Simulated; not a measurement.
## Step by step: YCl, 20 steps of 3.0 fs from 800 K

The calculation used DFT, r2SCAN, all-electron LAPW, scalar-relativistic.

Command: `dft run input.yaml --threads 2 --pin off --max-ram 6144MiB --backend cpu --events-out ev --progress --plain --runs-dir out` The run took 12 min on 2 threads of Intel(R) Xeon(R) 6975P-C (Granite Rapids), on a shared host, peak memory 1.2 GiB.

```yaml
crystal:
  lattice:
    - [1.87615, 1.0831957075, 9.175]
    - [-1.87615, 1.0831957075, 9.175]
    - [0.0, -2.1663914151, 9.175]
  atoms:
    - { symbol: "Y", position: [0.21683, 0.21683, 0.21683] }
    - { symbol: "Y", position: [0.78317, 0.78317, 0.78317] }
    - { symbol: Cl, position: [0.3883, 0.3883, 0.3883] }
    - { symbol: Cl, position: [0.6117, 0.6117, 0.6117] }
kpoints:
  mp_grid: { grid: [6, 6, 6] }
scf:
  occupations: { method: fermi_dirac, width: 0.08 }
hamiltonian:
  xc: r2scan
  pseudopotentials: { kind: all_electron, lapw: { basis_error: 0.001 } }
output:
  forces: true
  stress: true
md:
  timestep: 3.0
  n_steps: 20
  ensemble: nve
  temperature: 800
  initial_velocities: maxwell_boltzmann
  seed: 929527
```

The cell comes from COD entry 4344519, which wasn't checked; take it as a given geometry.

Each frame lists Cartesian positions (Å) and forces (eV/Å). Free energies count from the first step, -209399.8753 eV.

Step 0 (t = 0.0 fs): E = 0.0 meV, T = 800 K, conserved energy 0.0 meV

```
Y     0.0000    0.0000    5.9682     0.000   0.000   0.198
Y     0.0000    0.0000   21.5568     0.000   0.000  -0.198
Cl    0.0000    0.0000   10.6880     0.000   0.000  -0.106
Cl    0.0000    0.0000   16.8370     0.000   0.000   0.106
```

Step 1 (t = 3.0 fs): E = +3.5 meV, T = 791 K, conserved energy 0.0 meV

```
Y    -0.0037   -0.0044    5.9691     0.031  -0.010   0.156
Y     0.0059   -0.0018   21.5612    -0.043   0.056  -0.253
Cl   -0.0152    0.0269   10.6845     0.040  -0.063  -0.070
Cl    0.0099   -0.0112   16.8274    -0.029   0.017   0.167
```

Step 2 (t = 6.0 fs): E = +10.8 meV, T = 772 K, conserved energy +0.1 meV

```
Y    -0.0074   -0.0089    5.9700     0.063  -0.020   0.110
Y     0.0117   -0.0036   21.5654    -0.077   0.111  -0.297
Cl   -0.0303    0.0537   10.6809     0.072  -0.125  -0.041
Cl    0.0197   -0.0224   16.8181    -0.058   0.033   0.228
```

Step 3 (t = 9.0 fs): E = +21.6 meV, T = 745 K, conserved energy +0.1 meV

```
Y    -0.0110   -0.0133    5.9711     0.096  -0.030   0.062
Y     0.0174   -0.0053   21.5693    -0.105   0.167  -0.331
Cl   -0.0453    0.0802   10.6771     0.097  -0.186  -0.020
Cl    0.0294   -0.0335   16.8094    -0.087   0.050   0.290
```

Step 4 (t = 12.0 fs): E = +35.3 meV, T = 709 K, conserved energy +0.1 meV

```
Y    -0.0146   -0.0178    5.9722     0.128  -0.040   0.014
Y     0.0230   -0.0068   21.5728    -0.127   0.221  -0.356
Cl   -0.0600    0.1063   10.6733     0.115  -0.246  -0.007
Cl    0.0388   -0.0445   16.8014    -0.115   0.066   0.349
```

Step 5 (t = 15.0 fs): E = +51.2 meV, T = 668 K, conserved energy +0.2 meV

```
Y    -0.0180   -0.0223    5.9734     0.159  -0.051  -0.033
Y     0.0285   -0.0081   21.5760    -0.144   0.275  -0.372
Cl   -0.0744    0.1317   10.6695     0.127  -0.305   0.000
Cl    0.0480   -0.0553   16.7942    -0.142   0.081   0.405
```

Step 6 (t = 18.0 fs): E = +68.8 meV, T = 623 K, conserved energy +0.2 meV

```
Y    -0.0213   -0.0269    5.9745     0.190  -0.060  -0.077
Y     0.0339   -0.0092   21.5789    -0.156   0.326  -0.380
Cl   -0.0885    0.1564   10.6657     0.134  -0.361   0.002
Cl    0.0568   -0.0660   16.7881    -0.168   0.096   0.456
```

Step 7 (t = 21.0 fs):

```
Y    -0.0243   -0.0315    5.9755
Y     0.0391   -0.0099   21.5814
Cl   -0.1023    0.1802   10.6620
Cl    0.0653   -0.0764   16.7830
```

Step 8 (t = 24.0 fs): E = +106.2 meV, T = 527 K, conserved energy +0.3 meV

```
Y    -0.0272   -0.0362    5.9765     0.245  -0.077  -0.152
Y     0.0442   -0.0102   21.5835    -0.170   0.420  -0.378
Cl   -0.1158    0.2029   10.6582     0.138  -0.466  -0.009
Cl    0.0732   -0.0865   16.7792    -0.213   0.123   0.538
```

Step 9 (t = 27.0 fs): E = +124.7 meV, T = 479 K, conserved energy +0.3 meV

```
Y    -0.0298   -0.0410    5.9772     0.268  -0.084  -0.179
Y     0.0490   -0.0102   21.5852    -0.172   0.462  -0.370
Cl   -0.1289    0.2246   10.6543     0.135  -0.512  -0.017
Cl    0.0806   -0.0963   16.7767    -0.232   0.134   0.566
```

Step 10 (t = 30.0 fs): E = +142.2 meV, T = 434 K, conserved energy +0.4 meV

```
Y    -0.0322   -0.0458    5.9778     0.289  -0.090  -0.198
Y     0.0538   -0.0097   21.5866    -0.172   0.498  -0.360
Cl   -0.1416    0.2450   10.6505     0.131  -0.553  -0.026
Cl    0.0875   -0.1058   16.7756    -0.248   0.144   0.584
```

Step 11 (t = 33.0 fs): E = +158.2 meV, T = 393 K, conserved energy +0.4 meV

```
Y    -0.0342   -0.0508    5.9782     0.306  -0.094  -0.208
Y     0.0583   -0.0087   21.5877    -0.171   0.530  -0.349
Cl   -0.1541    0.2640   10.6465     0.125  -0.589  -0.034
Cl    0.0938   -0.1149   16.7759    -0.260   0.153   0.591
```

Step 12 (t = 36.0 fs): E = +172.3 meV, T = 357 K, conserved energy +0.4 meV

```
Y    -0.0360   -0.0558    5.9784     0.319  -0.096  -0.208
Y     0.0627   -0.0072   21.5883    -0.168   0.554  -0.339
Cl   -0.1662    0.2816   10.6425     0.119  -0.619  -0.040
Cl    0.0994   -0.1237   16.7777    -0.270   0.161   0.587
```

Step 13 (t = 39.0 fs): E = +184.1 meV, T = 326 K, conserved energy +0.4 meV

```
Y    -0.0375   -0.0609    5.9784     0.328  -0.097  -0.198
Y     0.0669   -0.0051   21.5887    -0.165   0.572  -0.331
Cl   -0.1781    0.2976   10.6384     0.113  -0.643  -0.043
Cl    0.1043   -0.1321   16.7809    -0.276   0.168   0.572
```

Step 14 (t = 42.0 fs): E = +193.6 meV, T = 302 K, conserved energy +0.4 meV

```
Y    -0.0386   -0.0661    5.9783     0.334  -0.097  -0.179
Y     0.0710   -0.0025   21.5887    -0.162   0.583  -0.325
Cl   -0.1897    0.3121   10.6342     0.107  -0.659  -0.041
Cl    0.1086   -0.1400   16.7855    -0.279   0.173   0.544
```

Step 15 (t = 45.0 fs): E = +200.8 meV, T = 283 K, conserved energy +0.4 meV

```
Y    -0.0394   -0.0714    5.9779     0.335  -0.094  -0.149
Y     0.0749    0.0007   21.5885    -0.159   0.586  -0.322
Cl   -0.2010    0.3250   10.6299     0.102  -0.669  -0.034
Cl    0.1122   -0.1476   16.7914    -0.279   0.177   0.505
```

Step 16 (t = 48.0 fs): E = +205.7 meV, T = 270 K, conserved energy +0.4 meV

```
Y    -0.0399   -0.0769    5.9774     0.334  -0.090  -0.111
Y     0.0786    0.0044   21.5879    -0.156   0.582  -0.323
Cl   -0.2121    0.3363   10.6255     0.099  -0.671  -0.022
Cl    0.1151   -0.1547   16.7986    -0.276   0.180   0.456
```

Step 17 (t = 51.0 fs): E = +208.7 meV, T = 263 K, conserved energy +0.4 meV

```
Y    -0.0401   -0.0823    5.9768     0.329  -0.085  -0.066
Y     0.0822    0.0088   21.5870    -0.155   0.570  -0.326
Cl   -0.2229    0.3459   10.6210     0.097  -0.667  -0.005
Cl    0.1173   -0.1613   16.8069    -0.271   0.182   0.397
```

Step 18 (t = 54.0 fs): E = +210.1 meV, T = 259 K, conserved energy +0.4 meV

```
Y    -0.0399   -0.0879    5.9761     0.321  -0.078  -0.014
Y     0.0856    0.0137   21.5857    -0.155   0.551  -0.332
Cl   -0.2335    0.3538   10.6166     0.097  -0.656   0.016
Cl    0.1189   -0.1676   16.8162    -0.263   0.183   0.330
```

Step 19 (t = 57.0 fs): E = +210.2 meV, T = 259 K, conserved energy +0.3 meV

```
Y    -0.0395   -0.0936    5.9754     0.311  -0.070   0.042
Y     0.0889    0.0191   21.5842    -0.158   0.526  -0.340
Cl   -0.2438    0.3602   10.6122     0.100  -0.639   0.041
Cl    0.1198   -0.1733   16.8262    -0.253   0.183   0.257
```

Step 20 (t = 60.0 fs): E = +209.5 meV, T = 260 K, conserved energy +0.3 meV

```
Y    -0.0387   -0.0993    5.9747     0.299  -0.060   0.101
Y     0.0921    0.0250   21.5823    -0.162   0.494  -0.348
Cl   -0.2539    0.3650   10.6078     0.105  -0.617   0.068
Cl    0.1201   -0.1786   16.8369    -0.242   0.183   0.178
```

Problem. Give the energy and forces of step 7.

Solution. E = +87.3 meV, T = 575 K, conserved energy +0.3 meV
```
Y    -0.0243   -0.0315    5.9755     0.218  -0.069  -0.117
Y     0.0391   -0.0099   21.5814    -0.165   0.375  -0.381
Cl   -0.1023    0.1802   10.6620     0.138  -0.415  -0.002
Cl    0.0653   -0.0764   16.7830    -0.191   0.110   0.501
```

Problem. What is the mean temperature over the last 11 frames?

Solution. 310 K; so short a run of so small a cell isn't equilibrated.
